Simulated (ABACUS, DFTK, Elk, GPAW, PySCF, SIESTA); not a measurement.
# Cost and result for the equilibrium volume of PbSe

**What was measured.** The equilibrium volume of PbSe (Clausthalite) (Fm-3m) is reported as 28.67 Å³/atom at 298 K (COD entry, doi:10.1107/S0108270187091509). The runs below try to reproduce it.

Symmetry: Fm-3m, No. 225, cubic system. The conventional cell has a = 6.121 Å, b = 6.121 Å, c = 6.121 Å, α = 90.00°, β = 90.00°, γ = 90.00°. Around Pb (site symmetry m-3m) lie 6 Se at 3.06 Å. Se (site symmetry m-3m) has 6 Pb at 3.06 Å as nearest neighbours.

```tsv
rung	level	program and potentials	cutoff (eV)	k mesh	smearing	core time	chip	equilibrium volume (Å³/atom)	miss	notes
LDA	LDA	GPAW, PAW data sets generated for this functional	600	6 × 6 × 6	fermi-dirac 0.05	-	AMD EPYC 9R45 Zen 5	27.34	-4.6 %	-
non-local van der Waals functional	C09-vdW	GPAW, GPAW PAW data sets (gpaw-data 1.2.1)	600	6 × 6 × 6	fermi-dirac 0.05	-	AMD EPYC 9R45 Zen 5	28.49	-0.6 %	potentials made for PBE
non-local van der Waals functional	vdW-DF-cx	GPAW, GPAW PAW data sets (gpaw-data 1.2.1)	600	6 × 6 × 6	fermi-dirac 0.05	-	AMD EPYC 9R45 Zen 5	28.71	+0.1 %	potentials made for PBE
GGA	PBEsol	GPAW, PAW data sets generated for this functional	600	6 × 6 × 6	fermi-dirac 0.05	-	AMD EPYC 9R14 Zen 4	28.22	-1.6 %	-
GGA + dispersion	PBEsol+D3(BJ)	GPAW, PAW data sets generated for this functional	600	6 × 6 × 6	fermi-dirac 0.05	-	AMD EPYC 9R14 Zen 4	27.08	-5.5 %	-
GGA	PBEsol	GPAW, PAW data sets generated for this functional	600	8 × 8 × 8	fermi-dirac 0.05	-	Intel Xeon Platinum 8259CL Skylake/Cascade Lake	28.28	-1.4 %	-
LDA	LDA	SIESTA, files PseudoDojo sr-lda-0.4.1-standard, DZP (energy shift 0.003 Ry; two zetas on semicore shells)	-	8 × 8 × 8	fermi-dirac 0.05	-	Arm Neoverse V1	28.30	-1.3 %	atomic basis
GGA	PBEsol	SIESTA, files PseudoDojo sr-pbesol-0.4.1-standard, DZP (energy shift 0.003 Ry; two zetas on semicore shells)	-	8 × 8 × 8	fermi-dirac 0.05	-	Arm Neoverse V1	29.12	+1.6 %	atomic basis
GGA	PBEsol	PySCF, DZVP-MOLOPT-SR/GTH-PBE (potentials made for PBE)	-	6 × 6 × 6	fermi-dirac 0.05	6.3 min	Intel Xeon 6975P-C Granite Rapids	29.17	+1.7 %	atomic basis; potentials made for PBE
GGA + dispersion	PBEsol+D3(BJ)	PySCF, DZVP-MOLOPT-SR/GTH-PBE (potentials made for PBE)	-	6 × 6 × 6	fermi-dirac 0.05	6.3 min	Intel Xeon 6975P-C Granite Rapids	28.05	-2.2 %	atomic basis; potentials made for PBE
GGA + dispersion	PBEsol+D3(zero damping)	PySCF, DZVP-MOLOPT-SR/GTH-PBE (potentials made for PBE)	-	6 × 6 × 6	fermi-dirac 0.05	6.3 min	Intel Xeon 6975P-C Granite Rapids	28.64	-0.1 %	atomic basis; potentials made for PBE
GGA	PBEsol	PySCF, DZVP-MOLOPT-SR/GTH-PBE (potentials made for PBE)	-	5 × 5 × 5	fermi-dirac 0.05	7.4 min	AMD EPYC 7R13 Zen 3	29.11	+1.5 %	atomic basis; potentials made for PBE
LDA	LDA	PySCF, DZVP-MOLOPT-SR/GTH-PBE (potentials made for PBE)	-	5 × 5 × 5	fermi-dirac 0.05	7.7 min	AMD EPYC 7R13 Zen 3	29.05	+1.3 %	atomic basis; potentials made for PBE
LDA	LDA	Elk, all-electron APW+lo, large basis	-	8 × 8 × 8	fermi-dirac 0.05	-	Arm Neoverse V1	27.56	-3.9 %	-
GGA	PBE	ABACUS, PseudoDojo NC SR 0.4.1 PBE standard, plane waves	1184	8 × 8 × 8	fermi-dirac 0.05	-	Intel Xeon Platinum 8259CL Skylake/Cascade Lake	30.04	+4.8 %	-
GGA	PBEsol	DFTK, PseudoDojo SR PBEsol 0.4.1 standard (PBEsol)	1170	8 × 8 × 8	fermi-dirac 0.05	-	Intel Xeon Platinum 8488C Sapphire Rapids	28.40	-0.9 %	-
```

Times are single runs on shared hosts and different chips, so they are rough; meshes, cutoffs and the tasks' sizes weigh on the time. Task: equation of state. All rows: no spin polarisation. Smearing widths are in eV. Meshes differ between rows, which moves values too. Meshes are those of the run's cell of 2 atoms unless a note names another. Misses use the values as printed. Runs on faulty files, with rough fits or with known faults for this quantity aren't shown. No row holds spin-orbit coupling.

By rung: LDA 27.34 to 27.56; GGA 28.22 to 30.04; GGA + dispersion 27.08; non-local van der Waals functional 28.49 to 28.71; LDA in atomic bases 28.30 to 29.05; GGA in atomic bases 29.11 to 29.17; GGA + dispersion in atomic bases 28.05 to 28.64 (Å³/atom). Measured: 28.67 Å³/atom at 298 K (COD entry, doi:10.1107/S0108270187091509). Closest, coarse meshes and atomic bases left aside, is vdW-DF-cx (+0.1 %), and PBE misses by +4.8 % on plain settings. The runs are for a static lattice, while measurements hold temperature and zero-point motion.

Outside the atomic-basis runs, the volume follows the familiar order LDA < PBEsol < PBE. LDA overbinds, while PBE's stronger gradient enhancement favours inhomogeneous densities and so loosens the Pb–Se bonds. PBEsol, with its weaker gradient correction, falls between them. Adding D3(BJ) to it contracts the lattice too far, probably because pairwise attraction between large, polarisable ions double-counts binding that the functional already supplies.

The atomic-basis results need a different reading. PySCF almost erases the gap between LDA and PBEsol, at 29.05 and 29.11 Å³/atom, which suggests that the mismatched potentials or the basis mask the functional's effect. The close match of PBEsol+D3(zero damping) there is therefore probably a cancellation between an expanded baseline and added attraction.

Thermal expansion is appreciable in this soft, anharmonic lattice and would raise the computed volumes. It would probably reduce PBEsol's small plane-wave deficit and turn the near-exact vdW-DF-cx value into a slight overestimate, so the ranking of these two remains open.
